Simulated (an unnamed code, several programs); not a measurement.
A 6-atom cell of RuAs2 (Pnnm) from a materials database, relaxed with PBE in the unnamed code (plane waves, PAW): space group Pnnm (No. 58), orthorhombic; a = 5.483 Å, b = 6.239 Å, c = 3.010 Å in the conventional setting, 17.16 Å³ an atom. As has 3 Ru at 2.46–2.49 Å and 1 As at 2.52 Å; Ru has 6 As at 2.46–2.49 Å. The cell was then scaled with its shape and fractional coordinates held, which makes it stiffer than a relaxed compression. No spin polarisation and no zero-point or thermal motion.

| V (Å³/atom) | E (meV/atom) |
| --- | --- |
| 16.131 | 33.82 |
| 16.646 | 7.95 |
| 17.161 | 0.00 |
| 18.191 | 26.83 |

Problem. Pass a cubic E = c₀ + c₁u + c₂u² + c₃u³, with u = V − 17.032 Å³, through these points.

Solution. c₀ = 0.46, c₁ = -7.366, c₂ = 29.886, c₃ = -3.3647 (meV and Å³).

Problem. Where is the minimum, and what bulk modulus follows?

Solution. dE/du = 0 at u = +0.126, so V₀ = 17.16 Å³. B = V₀ d²E/dV² = 17.16 × (2c₂ + 6c₃u) = 17.16 × 57.231 = 982 meV/Å³, and 1 meV/Å³ is 0.16022 GPa: 157 GPa. A third-order Birch-Murnaghan fit to all five points gives 17.16 Å³ and 156 GPa.

Problem. Predict the energy and the pressure at the withheld volume, 17.676 Å³.

Solution. With u = +0.644: E ≈ 7.21 meV and P = −dE/dV ≈ -4.32 GPa. The run gives 7.10 meV and, from its stress, -4.29 GPa.

Run times: 5 of the runs behind this (PBE single point; inputs of 6 atoms) took 7.5 to 9 s of wall time each (median 8.9 s), on 2 threads of Arm Neoverse V1. Launch command: `dft run input.yaml --threads 2 --pin off --max-ram 3686MiB --backend cpu --events-out ev --progress --plain --runs-dir out`. The hosts were shared, and the unnamed code was a development build.
